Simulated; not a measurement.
# A series in displacement on BN

All results are calculated. All atoms of one element of a crystal moved along a line, all else fixed, by plane-wave density functional theory with PAW datasets, free energies less that of the undisturbed cell, pressure positive in compression; scalar-relativistic.

The cell before atoms are moved (space group Fmm2, No. 42):
```
BN
1.0
      0.0000     3.4953     2.1661
      1.2516     0.0000     2.1661
      1.2516     3.4953     0.0000
B N
1 1
Direct
  0.00000 0.00000 0.00000
  0.66670 0.66670 0.33330
```

Settings of every row: functional PBEsol; dispersion none; spin none; wave cutoff 420 eV; k mesh 12x12x12; occupations gaussian; smearing width 0.05 eV; k shift 0x0x0; start as given; moved element B; direction 0, 0, 1 Cartesian unit vector.

Limits: reference crystal is not relaxed; the cell comes from a prototype or a list of computed structures and needn't be the stable phase.

| row | displacement (Å) | force along direction (eV/Å summed over the moved atoms) | energy change (eV a cell) | pressure (GPa) |
| --- | --- | --- | --- | --- |
| 1 | -0.3 | 22.12 | 2.6996 | 46.567 |
| 2 | -0.225 | 13.91 | 1.3665 | 24.406 |
| 3 | -0.15 | 8.02 | 0.555 | 10.359 |
| 4 | -0.075 | 3.55 | 0.1283 | 2.841 |
| 5 | 0 | 0.01 | 0 | 0.569 |
| 6 | 0.075 | -2.78 | 0.1082 | 2.438 |
| 7 | 0.15 | -4.83 | 0.3982 | 7.447 |
| 8 | 0.225 | ? | ? | ? |
| 9 | 0.2625 | -6.40 | 1.0477 | 18.783 |
| 10 | 0.3 | -6.50 | 1.2901 | 23.121 |

Question: what force along direction should row 8 give?

Worked fit of force along direction. Take t = displacement, in Å. The shown rows have t = -0.3, -0.225, -0.15, -0.075, 0, 0.075, 0.15, 0.2625, 0.3. Least squares give force along direction = −0.23 − 46.014 × t + 86.84 × t² eV/Å summed over the moved atoms; a straight line predicts inner rows, each left out in turn, worse (root mean square 2.7 against 0.53 eV/Å summed over the moved atoms). The rows lie off it by 0.73, -0.61, -0.61, -0.16, 0.24, 0.41, 0.35, -0.08, -0.28 (root mean square 0.44 eV/Å summed over the moved atoms). The withheld row has t = 0.225, so the fit gives −0.23 − 46.014 × (0.225) + 86.84 × (0.225)² = -6.19 eV/Å summed over the moved atoms.

The calculation gave -6.09 eV/Å summed over the moved atoms. The fit lies 0.10 eV/Å summed over the moved atoms (1.6 % of the value, 0.35 % of the column's range) below it; its largest miss of a shown row is 0.73 eV/Å summed over the moved atoms.

The other values of row 8: energy change 0.813 eV a cell; pressure 14.648 GPa.
